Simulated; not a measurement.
# BaO2 (I4/mmm): equation of state

How stiff is BaO2 in PBE, and what volume does it want? The cell is scaled to several volumes.

Everything below comes from runs of the program. Logs are shortened: lines on timing, memory, paths and dates and some standing lists are left out, and cuts for length are marked.

## Step 1: The structure

It takes space group I4/mmm (No. 139, tetragonal). Conventional cell: a = 3.802 Å, b = 3.802 Å, c = 6.779 Å, α = 90.00°, β = 90.00°, γ = 90.00°. Ba (site symmetry 4/mmm) has 10 O at 2.65 to 2.79 Å as nearest neighbours. O (site symmetry 4mm) has 1 O at 1.48 Å as nearest neighbours.

## Step 2: Single point, PBE, 15.35 Å³/atom (volume scaled by 0.94)

input.yaml reads:

```yaml
crystal:
  lattice:
    - [-1.8619972754, 1.8619972754, 3.3201111983]
    - [1.8619972754, -1.8619972754, 3.3201111983]
    - [1.8619972754, 1.8619972754, -3.3201111983]
  atoms:
    - { symbol: Ba, position: [0.0, 0.0, 0.0] }
    - { symbol: O, position: [0.6093, 0.6093, 0.0] }
    - { symbol: O, position: [0.3907, 0.3907, 0.0] }
hamiltonian:
  xc: pbe
  pseudopotentials: { kind: paw }
kpoints:
  mp_grid: { grid: [10, 10, 10] }
scf:
  occupations: { method: fermi_dirac, width: 0.05 }
output:
  forces: true
  stress: true
  eigenvalues: true
  write_density: true
  write_potential: true
  elf: true
  volumetric_format: npy
```

Potentials or basis: built-in PAW.

Command:

```
$ dft run input.yaml --threads 2 --pin off --max-ram 5120MiB --backend cpu --events-out ev --progress --plain --runs-dir out
```

Standard output:

```text
Warning: RAYON_NUM_THREADS=2 ignored (pool sized by the plan → 2); use --threads N
Engine: dft, aarch64-unknown-linux-gnu
Pseudopotentials: kind: paw
Pseudopotential: Ba, paw, valence charge 10, recommended cutoff 420 eV (normal), Ba.paw
Pseudopotential: O, paw, valence charge 6, recommended cutoff 420 eV (normal), O.paw
Functional definition: PBE
  parameter kappa = 0.804
  parameter beta = 0.06672455060314922
  exchange = pbe_x(kappa = kappa, mu = beta*pi^2/3)
  correlation = pbe_c(beta = beta)
Crystal: 3 atoms, lattice volume = 46.044 Å³
Basis set: ecut = 420 eV, 887 PW (Γ), exchange–correlation on 60×60×60 points (8 copies of the dense FFT grid, shifted against one another)
Bands: 15, of which v1, the nominal top of the filled ones, is band 11 counted from 1 (10 counted from 0)
Symmetry: 16 space group operations
Space group: I4/mmm (ITA 139), of the structure as read, at distance tolerance 3.6e-5 Å
k-points: 102 of 1000
Non-local potential: Ba, projectors of the file, l = 0: 3, l = 1: 2, l = 2: 2, l = 3: 2
Non-local potential: O, projectors of the file, l = 0: 2, l = 1: 2, l = 2: 1
PAW form: soft (Blöchl's): semilocal exchange-correlation on the pseudo side does not see the compensation charge
PAW one-centre angular grid: Ba, 194 points (default); XC on 64 Gauss nodes
PAW one-centre angular grid: O, 110 points (default); XC on 64 Gauss nodes
Initial density: superposition of atomic densities (neutral atoms: chi_scale 0, normalization atom), corrected by the library's trained network
Initial wavefunctions: pseudopotential atomic-orbital guess
Functional: x = pbe(κ = 0.804, μ = 0.2195149727645171), c = pbe(β = 0.06672455060314922)
SCF iter   1: F=—  HF=-7084.993265 eV  |F-HF|=—  |Δ(HF+E_count)|=         —  Δρ=3.13e-3  dr2=2.56e-3  ethr=1.77e-3  ⟨swp⟩=7.7  Hψ=11042  notcnv=0
preconditioner: auto → none  [insulator: Δε(μ)=2.130 eV  Ē_g=14.352 eV  σ=0.050 eV  W_gap=1.00  n_scr=14 (ndim 8)  ℏωp=24.5 eV  f_vac=0.005  D(μ)=0.00/eV (n_scr^D=0)  ε∞_Penn≈3.9]
SCF iter   2: F=—  HF=-7084.994336 eV  |F-HF|=—  |Δ(HF+E_count)|=   1.07e-3  Δρ=1.54e-3  dr2=6.27e-4  ethr=1.16e-5  ⟨swp⟩=2.2  Hψ=3045  notcnv=0
SCF iter   3: F=—  HF=-7084.995016 eV  |F-HF|=—  |Δ(HF+E_count)|=   6.79e-4  Δρ=6.93e-4  dr2=1.74e-4  ethr=2.85e-6  ⟨swp⟩=2.0  Hψ=2729  notcnv=0
SCF iter   4: F=—  HF=-7084.994970 eV  |F-HF|=—  |Δ(HF+E_count)|=   4.53e-5  Δρ=1.68e-4  dr2=7.14e-6  ethr=7.89e-7  ⟨swp⟩=2.0  Hψ=2025  notcnv=0
SCF iter   5: F=—  HF=-7084.994962 eV  |F-HF|=—  |Δ(HF+E_count)|=   7.98e-6  Δρ=1.44e-5  dr2=5.43e-8  ethr=3.25e-8  ⟨swp⟩=2.0  Hψ=2454  notcnv=0
SCF iter   6: F=-7084.994962 eV  HF=-7084.994962 eV  |F-HF|=1.70e-10  |Δ(HF+E_count)|=   1.76e-7  Δρ=4.04e-6  dr2=6.72e-9  ethr=2.47e-10  ⟨swp⟩=6.8  Hψ=11051  notcnv=0
SCF 1 converged in 6 iterations: F = -7084.994962 eV  dr2 = 6.72e-9
SCF converged after 6 iterations
Free energy (F): -7084.994962 eV
Harris-Foulkes:  -7084.994962 eV  (|F-HF|=1.70e-10)
Internal energy: -7084.994962 eV  (E = F + TS)
E sigma→0 (E₀):  -7084.994962 eV
Fermi energy:    10.730276 eV
--- Per-component energies (eV) ---
  E_band       = -10.082683
  E_kinetic    = 522.475394
  E_local      = -920.015053  (includes V_loc(G=0)·N_el)
  E_nonlocal   = 153.853959
  E_hartree    = 333.519900
  E_xc         = -318.156812
  E_vxc        = -327.267062  (∫ρ·V_xc dr)
  E_paw        = -5541.169299  (= ΣΔE_a)
  E_vpaw       = -106.176839  (= ΣTr[D̂ρ^β])
  E_aug_tail   = 0.004769  (compensation charges beyond the density's cutoff)
  E_ewald      = -1315.507822
  E_smearing   = -0.000000  (= −TS)
  E_closure    = 0.000000  (closes the sum)
  Σ components = -7084.994962   (vs F -7084.994962, Δ=0.00e0)
--- Forces (eV/Å), atoms counted from 1 ---
  atom   1  Ba     0.00000000     0.00000000     0.00000000
  atom   2  O      0.00000000     0.00000000     0.65356599
  atom   3  O      0.00000000     0.00000000    -0.65356599
  max |Σ_I F_I| component: 1.11e-16 eV/Å
--- Stress (GPa, compression-positive) ---
        8.342551       0.000000      -0.000000
        0.000000       8.342551       0.000000
        0.000000       0.000000      11.700801
  P = ⅓ Tr σ = 9.4620 GPa (94.620 kbar)
--- Band table (eV; the first three rows and the last of 102) ---
  k-point 0: bands = ["-16.5531", "-11.4540", "-4.7956", "-1.1378", "-1.1378", "-1.1013", "2.9844", "5.8848", "5.8848", "8.3031", "8.3031", "12.9864", "14.7118", "15.2236", "17.0704"]
  k-point 1: bands = ["-16.4945", "-11.5352", "-4.8336", "-1.2558", "-1.0988", "-1.0275", "3.0383", "5.3873", "5.9157", "8.1682", "8.5286", "13.4530", "15.1896", "15.2675", "16.7929"]
  k-point 2: bands = ["-16.3443", "-11.7068", "-4.9442", "-1.5491", "-1.0503", "-1.0314", "3.1884", "4.7736", "6.0175", "7.8383", "9.0218", "14.7291", "15.1019", "16.1180", "16.5113"]
  k-point 101: bands = ["-16.2729", "-11.6609", "-6.1629", "-1.4834", "-1.4834", "-0.2175", "4.0344", "5.9822", "5.9822", "9.5795", "9.5795", "11.7386", "14.3911", "16.0316", "18.0106"]
```

Wall time 3 s (2 threads of Arm Neoverse V1, shared host); peak memory 0.36 GiB.

What came out:

| Quantity | Value |
| --- | --- |
| Free energy | -7084.9950 eV |
| Pressure | 9.5 GPa |
| Largest force | 0.654 eV/Å |
| Band gap on the k mesh | 2.16 eV, direct |

Caveat: the pressure holds a Pulay correction of +0.5 GPa for the finite cutoff; spin-orbit coupling is left out, which moves the levels of the heavy elements.

## Step 3: Single point, PBE, 15.67 Å³/atom (volume scaled by 0.96)

input.yaml reads:

```yaml
crystal:
  lattice:
    - [-1.8751103644, 1.8751103644, 3.3434930334]
    - [1.8751103644, -1.8751103644, 3.3434930334]
    - [1.8751103644, 1.8751103644, -3.3434930334]
  atoms:
    - { symbol: Ba, position: [0.0, 0.0, 0.0] }
    - { symbol: O, position: [0.6093, 0.6093, 0.0] }
    - { symbol: O, position: [0.3907, 0.3907, 0.0] }
hamiltonian:
  xc: pbe
  pseudopotentials: { kind: paw }
kpoints:
  mp_grid: { grid: [10, 10, 10] }
scf:
  occupations: { method: fermi_dirac, width: 0.05 }
output:
  forces: true
  stress: true
  eigenvalues: true
```

Potentials or basis: built-in PAW.

Command:

```
$ dft run input.yaml --threads 2 --pin off --max-ram 5120MiB --backend cpu --events-out ev --progress --plain --runs-dir out
```

Run time: 2.4 s. Hardware: 2 threads of Arm Neoverse V1, shared host; peak memory 0.36 GiB.

The run converged. Its results:

- Free energy: -7085.0454 eV
- Pressure: 7.0 GPa
- Largest force: 0.447 eV/Å
- Band gap on the k mesh: 2.20 eV, direct

Caveat: the pressure holds a Pulay correction of +0.5 GPa for the finite cutoff; spin-orbit coupling is left out, which moves the levels of the heavy elements.

## Step 4: Single point, PBE, 16.00 Å³/atom (volume scaled by 0.98)

input.yaml, as its differences from that of step 3:

```diff
@@ -2,5 +2,5 @@
   lattice:
-    - [-1.8751103644, 1.8751103644, 3.3434930334]
-    - [1.8751103644, -1.8751103644, 3.3434930334]
-    - [1.8751103644, 1.8751103644, -3.3434930334]
+    - [-1.8880425686, 1.8880425686, 3.3665523347]
+    - [1.8880425686, -1.8880425686, 3.3665523347]
+    - [1.8880425686, 1.8880425686, -3.3665523347]
   atoms:
```

Command:

```
$ dft run input.yaml --threads 2 --pin off --max-ram 5120MiB --backend cpu --events-out ev --progress --plain --runs-dir out
```

Wall time 2.5 s (2 threads of Arm Neoverse V1, shared host); peak memory 0.36 GiB.

It converged, with:

```
Free energy            : -7085.0816 eV
Pressure               : 4.9 GPa
Largest force          : 0.253 eV/Å
Band gap on the k mesh : 2.23 eV, direct
```

Caveat: the pressure holds a Pulay correction of +0.5 GPa for the finite cutoff; spin-orbit coupling is left out, which moves the levels of the heavy elements.

## Step 5: Single point, PBE, 16.33 Å³/atom

input.yaml, as its differences from that of step 4:

```diff
@@ -2,5 +2,5 @@
   lattice:
-    - [-1.8880425686, 1.8880425686, 3.3665523347]
-    - [1.8880425686, -1.8880425686, 3.3665523347]
-    - [1.8880425686, 1.8880425686, -3.3665523347]
+    - [-1.9008, 1.9008, 3.3893]
+    - [1.9008, -1.9008, 3.3893]
+    - [1.9008, 1.9008, -3.3893]
   atoms:
@@ -20 +20,5 @@
   eigenvalues: true
+  write_density: true
+  write_potential: true
+  elf: true
+  volumetric_format: npy
```

Potentials or basis: built-in PAW.

Command:

```
$ dft run input.yaml --threads 2 --pin off --max-ram 5120MiB --backend cpu --events-out ev --progress --plain --runs-dir out
```

Standard output:

```text
Warning: RAYON_NUM_THREADS=2 ignored (pool sized by the plan → 2); use --threads N
[... 9 set-up lines as earlier in the session ...]
Crystal: 3 atoms, lattice volume = 48.983 Å³
Basis set: ecut = 420 eV, 959 PW (Γ), exchange–correlation on 60×60×60 points (8 copies of the dense FFT grid, shifted against one another)
Bands: 15, of which v1, the nominal top of the filled ones, is band 11 counted from 1 (10 counted from 0)
[... 1 set-up line as earlier in the session ...]
Space group: I4/mmm (ITA 139), of the structure as read, at distance tolerance 3.7e-5 Å
k-points: 102 of 1000
[... 8 set-up lines as earlier in the session ...]
SCF iter   1: F=—  HF=-7085.103644 eV  |F-HF|=—  |Δ(HF+E_count)|=         —  Δρ=2.65e-3  dr2=1.88e-3  ethr=1.77e-3  ⟨swp⟩=7.6  Hψ=11081  notcnv=0
preconditioner: auto → none  [insulator: Δε(μ)=2.246 eV  Ē_g=13.994 eV  σ=0.050 eV  W_gap=1.00  n_scr=14 (ndim 8)  ℏωp=23.7 eV  f_vac=0.009  D(μ)=0.00/eV (n_scr^D=0)  ε∞_Penn≈3.9]
SCF iter   2: F=—  HF=-7085.104834 eV  |F-HF|=—  |Δ(HF+E_count)|=   1.19e-3  Δρ=1.43e-3  dr2=6.34e-4  ethr=8.53e-6  ⟨swp⟩=2.8  Hψ=3525  notcnv=0
SCF iter   3: F=—  HF=-7085.105450 eV  |F-HF|=—  |Δ(HF+E_count)|=   6.16e-4  Δρ=9.66e-4  dr2=3.84e-4  ethr=2.88e-6  ⟨swp⟩=2.0  Hψ=2667  notcnv=0
SCF iter   4: F=—  HF=-7085.105355 eV  |F-HF|=—  |Δ(HF+E_count)|=   9.55e-5  Δρ=2.59e-4  dr2=2.26e-5  ethr=1.74e-6  ⟨swp⟩=2.0  Hψ=1981  notcnv=0
SCF iter   5: F=—  HF=-7085.105335 eV  |F-HF|=—  |Δ(HF+E_count)|=   1.99e-5  Δρ=5.82e-5  dr2=1.78e-6  ethr=1.03e-7  ⟨swp⟩=2.1  Hψ=2496  notcnv=0
SCF iter   6: F=—  HF=-7085.105335 eV  |F-HF|=—  |Δ(HF+E_count)|=   2.49e-7  Δρ=1.93e-5  dr2=2.34e-7  ethr=8.09e-9  ⟨swp⟩=2.2  Hψ=2061  notcnv=0
SCF iter   7: F=-7085.105334 eV  HF=-7085.105335 eV  |F-HF|=1.92e-8  |Δ(HF+E_count)|=   3.72e-8  Δρ=6.47e-6  dr2=2.49e-8  ethr=4.55e-10  ⟨swp⟩=9.0  Hψ=10842  notcnv=0
SCF 1 converged in 7 iterations: F = -7085.105334 eV  dr2 = 2.49e-8
SCF converged after 7 iterations
Free energy (F): -7085.105334 eV
Harris-Foulkes:  -7085.105335 eV  (|F-HF|=1.92e-8)
Internal energy: -7085.105334 eV  (E = F + TS)
E sigma→0 (E₀):  -7085.105334 eV
Fermi energy:    9.997433 eV
--- Per-component energies (eV) ---
  E_band       = -26.027047
  E_kinetic    = 519.169397
  E_local      = -955.252113  (includes V_loc(G=0)·N_el)
  E_nonlocal   = 153.477062
  E_hartree    = 344.129817
  E_xc         = -317.234156
  E_vxc        = -325.987868  (∫ρ·V_xc dr)
  E_paw        = -5540.746961  (= ΣΔE_a)
  E_vpaw       = -105.702740  (= ΣTr[D̂ρ^β])
  E_aug_tail   = 0.004807  (compensation charges beyond the density's cutoff)
  E_ewald      = -1288.653188
  E_smearing   = -0.000000  (= −TS)
  E_closure    = 0.000000  (closes the sum)
  Σ components = -7085.105334   (vs F -7085.105334, Δ=0.00e0)
--- Forces (eV/Å), atoms counted from 1 ---
  atom   1  Ba    -0.00000000     0.00000000     0.00000000
  atom   2  O     -0.00000000    -0.00000000     0.07244383
  atom   3  O      0.00000000    -0.00000000    -0.07244383
  max |Σ_I F_I| component: 2.78e-17 eV/Å
--- Stress (GPa, compression-positive) ---
        2.520245       0.000000       0.000000
        0.000000       2.520245       0.000000
        0.000000       0.000000       3.707366
  P = ⅓ Tr σ = 2.9160 GPa (29.160 kbar)
--- Band table (eV; the first three rows and the last of 102) ---
  k-point 0: bands = ["-17.3910", "-11.8571", "-5.5879", "-2.0935", "-2.0878", "-2.0878", "2.4968", "5.2683", "5.2683", "7.6314", "7.6314", "12.2212", "13.5611", "13.9341", "16.1703"]
  k-point 1: bands = ["-17.3485", "-11.9175", "-5.6196", "-2.1846", "-2.0905", "-2.0092", "2.5451", "4.8378", "5.2889", "7.5099", "7.8319", "12.6535", "13.9030", "14.0881", "15.8369"]
  k-point 2: bands = ["-17.2406", "-12.0414", "-5.7120", "-2.4276", "-2.0499", "-2.0288", "2.6795", "4.2927", "5.3629", "7.2109", "8.2731", "13.8221", "13.8393", "14.9365", "15.4829"]
  k-point 101: bands = ["-17.1936", "-11.9867", "-6.7497", "-2.3601", "-2.3601", "-1.3696", "3.4629", "5.2973", "5.2973", "8.7915", "8.7915", "11.0563", "13.1496", "14.8498", "16.8975"]
```

It took 3.3 s on 2 threads of Arm Neoverse V1, shared host; peak memory 0.36 GiB.

Results:

| Item | Value |
| --- | --- |
| Free energy | -7085.1053 eV |
| Pressure | 2.9 GPa |
| Largest force | 0.072 eV/Å |
| Band gap on the k mesh | 2.26 eV, direct |

Caveat: the pressure holds a Pulay correction of +0.5 GPa for the finite cutoff; spin-orbit coupling is left out, which moves the levels of the heavy elements.

## Step 6: Single point, PBE, 16.65 Å³/atom (volume scaled by 1.02)

input.yaml, as its differences from that of step 5:

```diff
@@ -2,5 +2,5 @@
   lattice:
-    - [-1.9008, 1.9008, 3.3893]
-    - [1.9008, -1.9008, 3.3893]
-    - [1.9008, 1.9008, -3.3893]
+    - [-1.9133884463, 1.9133884463, 3.4117463495]
+    - [1.9133884463, -1.9133884463, 3.4117463495]
+    - [1.9133884463, 1.9133884463, -3.4117463495]
   atoms:
@@ -20,5 +20 @@
   eigenvalues: true
-  write_density: true
-  write_potential: true
-  elf: true
-  volumetric_format: npy
```

Potentials or basis: built-in PAW.

Command:

```
$ dft run input.yaml --threads 2 --pin off --max-ram 5120MiB --backend cpu --events-out ev --progress --plain --runs-dir out
```

Wall time 2.5 s (2 threads of Arm Neoverse V1, shared host); peak memory 0.36 GiB.

It converged, with:

```
Free energy            : -7085.1176 eV
Pressure               : 1.2 GPa
Largest force          : 0.097 eV/Å
Band gap on the k mesh : 2.29 eV, direct
```

Caveat: the pressure holds a Pulay correction of +0.5 GPa for the finite cutoff; spin-orbit coupling is left out, which moves the levels of the heavy elements.

## Step 7: Single point, PBE, 16.98 Å³/atom (volume scaled by 1.04)

input.yaml, as its differences from that of step 6:

```diff
@@ -2,5 +2,5 @@
   lattice:
-    - [-1.9133884463, 1.9133884463, 3.4117463495]
-    - [1.9133884463, -1.9133884463, 3.4117463495]
-    - [1.9133884463, 1.9133884463, -3.4117463495]
+    - [-1.9258133948, 1.9258133948, 3.4339011674]
+    - [1.9258133948, -1.9258133948, 3.4339011674]
+    - [1.9258133948, 1.9258133948, -3.4339011674]
   atoms:
@@ -20 +20,5 @@
   eigenvalues: true
+  write_density: true
+  write_potential: true
+  elf: true
+  volumetric_format: npy
```

Command:

```
$ dft run input.yaml --threads 2 --pin off --max-ram 5120MiB --backend cpu --events-out ev --progress --plain --runs-dir out
```

It took 3.2 s on 2 threads of Arm Neoverse V1, shared host; peak memory 0.37 GiB.

It converged, with:

* Free energy: -7085.1199 eV
* Pressure: -0.4 GPa
* Largest force: 0.255 eV/Å
* Band gap on the k mesh: 2.32 eV, direct

Caveat: the pressure holds a Pulay correction of +0.5 GPa for the finite cutoff; spin-orbit coupling is left out, which moves the levels of the heavy elements.

## Step 8: Single point, PBE, 17.31 Å³/atom (volume scaled by 1.06)

input.yaml reads:

```yaml
crystal:
  lattice:
    - [-1.9380800529, 1.9380800529, 3.455773739]
    - [1.9380800529, -1.9380800529, 3.455773739]
    - [1.9380800529, 1.9380800529, -3.455773739]
  atoms:
    - { symbol: Ba, position: [0.0, 0.0, 0.0] }
    - { symbol: O, position: [0.6093, 0.6093, 0.0] }
    - { symbol: O, position: [0.3907, 0.3907, 0.0] }
hamiltonian:
  xc: pbe
  pseudopotentials: { kind: paw }
kpoints:
  mp_grid: { grid: [10, 10, 10] }
scf:
  occupations: { method: fermi_dirac, width: 0.05 }
output:
  forces: true
  stress: true
  eigenvalues: true
```

Command:

```
$ dft run input.yaml --threads 2 --pin off --max-ram 5120MiB --backend cpu --events-out ev --progress --plain --runs-dir out
```

It took 2.7 s on 2 threads of Arm Neoverse V1, shared host; peak memory 0.36 GiB.

It converged, with:

```yaml
Free_energy: -7085.1131 eV
Pressure: -1.8 GPa
Largest_force: 0.404 eV/Å
Band_gap_on_the_k_mesh: 2.35 eV, direct
```

Caveat: the pressure holds a Pulay correction of +0.5 GPa for the finite cutoff; spin-orbit coupling is left out, which moves the levels of the heavy elements.

## Step 9: Equation of state, PBE

Potentials or basis: built-in PAW.

This step only gathers the single runs of the series.

Results:

| Property | Result |
| --- | --- |
| Equilibrium volume | 16.89 Å³/atom |
| Bulk modulus at fixed shape and positions | 79 GPa |
| Pressure derivative of the bulk modulus | 4.7 |

Energy against volume, from the lowest point:
| volume (Å³/atom) | energy (meV/atom) |
| --- | --- |
| 15.348 | 41.65 |
| 15.674 | 24.84 |
| 16.001 | 12.76 |
| 16.328 | 4.86 |
| 16.654 | 0.76 |
| 16.981 | 0.00 |
| 17.307 | 2.27 |

Caveat: the cell was scaled at fixed shape and fractional positions, which overstates the stiffness of a crystal with free parameters, most of all of layers and chains.
